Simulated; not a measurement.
# MnAu2 (I4/mmm): single point with PBE

Aim: the single point of MnAu2 with PBE.

All numbers are computed with an electronic-structure code; they aren't measurements. Logs are shortened: lines on timing, memory, paths and dates and some standing lists are left out, and cuts for length are marked.

## (1) The crystal as given

The structure is tetragonal, space group I4/mmm (No. 139). The conventional cell has a = 3.363 Å, b = 3.363 Å, c = 8.592 Å, α = 90.00°, β = 90.00°, γ = 90.00°. Au (site symmetry 4mm) has 5 Au at 2.58 to 2.93 Å and 4 Mn at 2.70 Å as nearest neighbours. Mn (site symmetry 4/mmm) has 10 Au at 2.70 to 3.01 Å as nearest neighbours.

## (2) Single point, PBE, collinear spin, ferromagnetic start

input.yaml reads:

```yaml
crystal:
  lattice:
    - [-1.6815, 1.6815, 4.296]
    - [1.6815, -1.6815, 4.296]
    - [1.6815, 1.6815, -4.296]
  atoms:
    - { symbol: Au, position: [0.65, 0.65, 0.0] }
    - { symbol: Au, position: [0.35, 0.35, 0.0] }
    - { symbol: Mn, position: [0.0, 0.0, 0.0], spin: 5.5 }
hamiltonian:
  xc: pbe
  pseudopotentials: { kind: paw }
magnetization:
  spin_polarized: true
kpoints:
  mp_grid: { grid: [11, 11, 11] }
scf:
  occupations: { method: fermi_dirac, width: 0.05 }
output:
  forces: true
  stress: true
  eigenvalues: true
  write_density: true
  write_potential: true
  elf: true
  volumetric_format: npy
```

Potentials or basis: built-in PAW.

The run is started by

```sh
$ dft run input.yaml --threads 2 --pin off --max-ram 5120MiB --backend cpu --events-out ev --progress --plain --runs-dir out
```

What it wrote:

```text
Warning: where an SCF of this run starts from atoms to list the orders of its open shells, Mn (site 2, from 0) starts with 5.00 μB on its 3d shell, in the place of the 5.50 μB that the deck gives it: its open shells can hold no more by Hund's first rule. To start from spheres of the given moment, type scf.initial_density.shell_occupations: []
Warning: RAYON_NUM_THREADS=2 ignored (pool sized by the plan → 2); use --threads N
Engine: dft, aarch64-unknown-linux-gnu
Pseudopotentials: kind: paw
Pseudopotential: Au, paw, valence charge 19, recommended cutoff 420 eV (normal), Au.paw
Pseudopotential: Mn, paw, valence charge 15, recommended cutoff 420 eV (normal), Mn.paw
Functional definition: PBE
  parameter kappa = 0.804
  parameter beta = 0.06672455060314922
  exchange = pbe_x(kappa = kappa, mu = beta*pi^2/3)
  correlation = pbe_c(beta = beta)
Crystal: 3 atoms, lattice volume = 48.587 Å³
Basis set: ecut = 420 eV, 963 PW (Γ), exchange–correlation on 72×72×72 points (8 copies of the dense FFT grid, shifted against one another)
Bands: 36, of which v1, the nominal top of the filled ones, is band 27 counted from 1 (26 counted from 0)
Symmetry: 16 space group operations
Space group: I4/mmm (ITA 139), of the structure as read, at distance tolerance 3.6e-5 Å
Magnetic group: BNS 139.531 (UNI 1191), of the structure as read, at distance tolerance 3.6e-5 Å
k-points: 126 of 1331
Non-local potential: Au, projectors of the file, l = 0: 3, l = 1: 2, l = 2: 2, l = 3: 1
Non-local potential: Mn, projectors of the file, l = 0: 3, l = 1: 2, l = 2: 3, l = 3: 1
PAW form: soft (Blöchl's): semilocal exchange-correlation on the pseudo side does not see the compensation charge
PAW one-centre angular grid: Au, 590 points (default); XC on 64 Gauss nodes
PAW one-centre angular grid: Mn, 590 points (default); XC on 64 Gauss nodes
Initial density: superposition of atomic densities (chi_scale 0.1, normalization cell, long waves kept (reshape's long-wave potential 0.00 eV rms))
Starting moments: Σ|m| = 5.5 μB on 1 of 3 sites
Initial wavefunctions: pseudopotential atomic-orbital guess
Functional: x = pbe(κ = 0.804, μ = 0.2195149727645171), c = pbe(β = 0.06672455060314922)
SCF iter   1: F=—  HF=-30201.433559 eV  |F-HF|=—  |Δ(HF+E_count)|=         —  Δρ=1.53e-1 (↑7.48e-2 ↓1.53e-1)  dr2=3.41e1  dr2_m=1.47e0  M=3.652 μB ∫|m|=3.813 μB  β_m=0.30  ethr=3.10e-3  ⟨swp⟩=6.1  Hψ=32836  notcnv=0  defer=20
Mixer restart at iter 1: flushing history
preconditioner: auto → Kerker (q_TF=auto, 2.768 Å⁻¹)  [metal: Δε(μ)=0.009 eV  Ē_g=9.857 eV  σ=0.050 eV  W_gap=0.05  n_scr=14 (ndim 8)  ℏωp=28.7 eV  f_vac=0.000  D(μ)=1.85/eV (n_scr^D=10)]
spin=Collinear: Kerker preconditioning applied to the charge; magnetization (m = ρ↑ − ρ↓) channel mixes plain (no charge-response kernel on spin).
SCF iter   2: F=—  HF=-30199.237614 eV  |F-HF|=—  |Δ(HF+E_count)|=    2.20e0  Δρ=7.40e-2 (↑4.00e-2 ↓7.40e-2)  dr2=8.99e0  dr2_m=5.20e-1  M=3.850 μB ∫|m|=4.038 μB  β_m=0.43  ethr=3.10e-3  ⟨swp⟩=3.0  Hψ=18887  notcnv=0  defer=523
SCF iter   3: F=—  HF=-30197.771134 eV  |F-HF|=—  |Δ(HF+E_count)|=    1.47e0  Δρ=2.03e-2 (↑1.41e-2 ↓2.03e-2)  dr2=1.05e0  dr2_m=3.88e-2  M=3.930 μB ∫|m|=4.156 μB  β_m=0.52  ethr=3.10e-3  ⟨swp⟩=2.7  Hψ=16475  notcnv=0  defer=560
SCF iter   4: F=—  HF=-30197.535415 eV  |F-HF|=—  |Δ(HF+E_count)|=   2.36e-1  Δρ=9.13e-3 (↑9.13e-3 ↓8.82e-3)  dr2=1.24e-1  dr2_m=5.27e-4  M=3.960 μB ∫|m|=4.210 μB  β_m=0.69  ethr=1.99e-3  ⟨swp⟩=2.1  Hψ=12616  notcnv=0  defer=580
SCF iter   5: F=—  HF=-30197.578352 eV  |F-HF|=—  |Δ(HF+E_count)|=   4.29e-2  Δρ=7.73e-3 (↑2.37e-3 ↓7.73e-3)  dr2=3.96e-2  dr2_m=4.53e-3  M=3.991 μB ∫|m|=4.247 μB  β_m=0.84  ethr=2.35e-4  ⟨swp⟩=3.0  Hψ=18284  notcnv=0  defer=584
SCF iter   6: F=—  HF=-30197.588385 eV  |F-HF|=—  |Δ(HF+E_count)|=   1.00e-2  Δρ=1.86e-3 (↑1.86e-3 ↓7.46e-4)  dr2=2.86e-3  dr2_m=3.24e-4  M=4.007 μB ∫|m|=4.262 μB  β_m=0.92  ethr=7.47e-5  ⟨swp⟩=2.5  Hψ=16069  notcnv=0  defer=585
SCF iter   7: F=—  HF=-30197.588101 eV  |F-HF|=—  |Δ(HF+E_count)|=   2.83e-4  Δρ=6.26e-4 (↑2.09e-4 ↓6.26e-4)  dr2=2.91e-4  dr2_m=3.09e-5  M=4.007 μB ∫|m|=4.264 μB  β_m=0.90  ethr=5.40e-6  ⟨swp⟩=2.5  Hψ=14534  notcnv=0  defer=583
SCF iter   8: F=—  HF=-30197.588050 eV  |F-HF|=—  |Δ(HF+E_count)|=   5.13e-5  Δρ=1.78e-4 (↑8.82e-5 ↓1.78e-4)  dr2=3.28e-5  dr2_m=3.48e-6  M=4.006 μB ∫|m|=4.263 μB  β_m=0.95  ethr=5.49e-7  ⟨swp⟩=2.3  Hψ=13760  notcnv=0  defer=585
SCF iter   9: F=—  HF=-30197.588042 eV  |F-HF|=—  |Δ(HF+E_count)|=   8.46e-6  Δρ=2.38e-5 (↑1.53e-5 ↓2.38e-5)  dr2=3.81e-7  dr2_m=1.09e-7  M=4.006 μB ∫|m|=4.263 μB  β_m=0.97  ethr=6.18e-8  ⟨swp⟩=2.3  Hψ=12077  notcnv=0  defer=585
SCF iter  10: F=—  HF=-30197.588042 eV  |F-HF|=—  |Δ(HF+E_count)|=   3.93e-9  Δρ=4.34e-6 (↑4.03e-6 ↓4.34e-6)  dr2=1.68e-8  dr2_m=2.99e-9  M=4.006 μB ∫|m|=4.263 μB  β_m=0.99  ethr=7.19e-10  ⟨swp⟩=2.0  Hψ=12740  notcnv=0  defer=585
SCF iter  11: F=-30197.588042 eV  HF=-30197.588042 eV  |F-HF|=1.88e-8  |Δ(HF+E_count)|=   6.10e-9  Δρ=3.58e-6 (↑3.58e-6 ↓3.03e-6)  dr2=1.97e-8  dr2_m=9.81e-11  M=4.006 μB ∫|m|=4.263 μB  ethr=3.17e-11  ⟨swp⟩=11.3  Hψ=60322  notcnv=0
SCF 1 converged in 11 iterations: F = -30197.588042 eV  dr2 = 1.97e-8
SCF converged after 11 iterations
Magnetization: 4.0060 μB (28.5030 up, 24.4970 down)
Absolute magnetization: 4.2659 μB (∫|ρ↑−ρ↓|, with the PAW one-centre terms)
Spin contamination: 0.1751 ħ² per cell (⟨S²⟩ above its minimum at these occupations)
Per-site moments (μB) at R_I (Å): [(0.08180342119792686, 1.06326), (0.08180342119792708, 1.06326), (3.805401279393956, 1.115725950940967)]
Free energy (F): -30197.588042 eV
Harris-Foulkes:  -30197.588042 eV  (|F-HF|=1.88e-8)
Internal energy: -30197.579027 eV  (E = F + TS)
E sigma→0 (E₀):  -30197.583534 eV
Entropy (-TS):   -0.009015 eV (-3.005 meV/atom)
Fermi energy:    19.204194 eV
--- Per-component energies (eV) ---
  E_band       = -662.414507
  E_kinetic    = 1512.310380
  E_local      = -5361.625620  (includes V_loc(G=0)·N_el)
  E_nonlocal   = 394.042487
  E_hartree    = 2257.968557
  E_xc         = -569.985077
  E_vxc        = -696.368771  (∫ρ·V_xc dr)
  E_paw        = -20716.572507  (= ΣΔE_a)
  E_vpaw       = -1026.715951  (= ΣTr[D̂ρ^β])
  E_aug_tail   = 0.002777  (compensation charges beyond the density's cutoff)
  E_ewald      = -7713.720024
  E_smearing   = -0.009015  (= −TS)
  E_closure    = 0.000000  (closes the sum)
  Σ components = -30197.588042   (vs F -30197.588042, Δ=0.00e0)
--- Forces (eV/Å), atoms counted from 1 ---
  atom   1  Au     0.00000000    -0.00000000     2.11114572
  atom   2  Au    -0.00000000    -0.00000000    -2.11114572
  atom   3  Mn    -0.00000000     0.00000000     0.00000000
  max |Σ_I F_I| component: 4.44e-16 eV/Å
--- Stress (GPa, compression-positive) ---
        5.681672       0.000000       0.000000
        0.000000       5.681672      -0.000000
        0.000000       0.000000      15.927800
  P = ⅓ Tr σ = 9.0970 GPa (90.970 kbar)
--- Band table (eV; the first three rows and the last of 252) ---
  k-point 0 ↑: bands = ["-86.7337", "-86.7167", "-62.0753", "-38.3448", "-38.1538", "-38.1538", "-38.1234", "-38.1234", "-38.0870", "-30.8308", "-30.8308", "-30.8039", "9.5233", "13.4101", "13.4279", "13.6091", "13.7333", "14.0398", "14.6218", "14.6218", "14.9283", "14.9283", "15.9627", "16.0209", "16.6868", "16.6868", "17.2136", "17.7088", "21.3364", "22.3837", "28.2939", "28.2939", "28.8083", "28.8083", "29.6584", "30.6490"]
  k-point 1 ↑: bands = ["-86.7334", "-86.7169", "-62.0752", "-38.3434", "-38.1556", "-38.1531", "-38.1282", "-38.1241", "-38.0862", "-30.8321", "-30.8317", "-30.8036", "9.7825", "13.4890", "13.5189", "13.5646", "13.6946", "14.0468", "14.2707", "14.7705", "14.8477", "14.9099", "15.6461", "16.1623", "16.7098", "17.1347", "17.1824", "17.8017", "21.6220", "22.6124", "26.6015", "26.8727", "27.4471", "28.0942", "32.2108", "32.3127"]
  k-point 2 ↑: bands = ["-86.7326", "-86.7174", "-62.0749", "-38.3390", "-38.1604", "-38.1501", "-38.1419", "-38.1258", "-38.0853", "-30.8353", "-30.8343", "-30.8029", "10.4928", "13.3170", "13.5117", "13.6642", "13.7979", "13.9798", "14.1698", "14.3922", "14.8713", "15.1035", "15.7901", "16.2471", "16.7581", "17.1138", "17.5757", "17.7984", "22.4692", "23.2289", "24.5747", "25.2749", "25.9776", "26.6393", "31.9703", "34.1445"]
  k-point 125 ↓: bands = ["-86.6604", "-86.6553", "-57.9260", "-38.2130", "-38.0944", "-38.0937", "-38.0596", "-38.0248", "-38.0234", "-26.7563", "-26.7549", "-26.7453", "11.8700", "12.2760", "12.5164", "12.8628", "13.7370", "13.9009", "14.7123", "14.9964", "15.4200", "16.2182", "16.2679", "16.9273", "20.1479", "20.5588", "20.6055", "20.7413", "20.7937", "23.5756", "24.7411", "30.1809", "30.5730", "32.8167", "33.3596", "33.7998"]
```

Run time: 20 s. Hardware: 2 threads of Arm Neoverse V2, shared host; peak memory 0.6 GiB.

Results:

```
Free energy            : -30197.5880 eV
Pressure               : 9.1 GPa
Largest force          : 2.111 eV/Å
Band gap on the k mesh : none (metal or under the smearing width)
Net moment             : 4.01 μB per cell
Absolute moment        : 4.27 μB per cell
Site moments           : Au +0.08; Mn +3.81 μB
```

Forces on the atoms (eV/Å):
```
Au   0.000  0.000  2.111
Au   0.000  0.000 -2.111
Mn   0.000  0.000  0.000
```

Caveat: forces of over 1 eV/Å show positions far from the minimum, so gaps and moduli don't describe the material at rest. Spin-orbit coupling is left out, which matters for the levels of Au.
